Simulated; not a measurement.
The system is MnPd.

```
CELL_PARAMETERS angstrom
2.87700 0.00000 0.00000
0.00000 2.87700 0.00000
0.00000 0.00000 3.58500
ATOMIC_POSITIONS crystal
Pd 0.50000 0.50000 0.50000
Mn 0.00000 0.00000 0.00000
```

Base run:

| Quantity | Value |
| --- | --- |
| Program | unnamed code |
| Functional | PBEsol |
| Potentials or basis | all-electron LAPW, scalar-relativistic |
| Cutoff | 262 eV (chosen from the basis error) |
| Basis error allowed | 0.001 eV/atom |
| k mesh | 9 × 9 × 8 |
| Occupations | fermi-dirac, width 0.05 eV |
| Spin | collinear spin, ferromagnetic start |
| Starting moments | [0.0, 4.0] μB |

Its results: pressure -4.3 GPa; net moment 4.38 μB per cell; site moments Pd +0.35; Mn +3.97 μB.

Problem. The run is repeated on the same cell with these changes: functional from PBEsol to PBE. What comes out?

Solution. Pressure 3.0 GPa; net moment 4.38 μB per cell; site moments Pd +0.35; Mn +3.98 μB.

PBE binds less tightly than PBEsol, so the same cell stands under more pressure.

Wall-clock times with 2 atoms in the input: PBEsol band structure, 25 s; PBE band structure, 26 s. They ran on 2 threads of Intel Xeon Platinum 8488C (Sapphire Rapids). Each time covers all that its run computed. The hosts were shared, so the times are rough. The program was a development build.
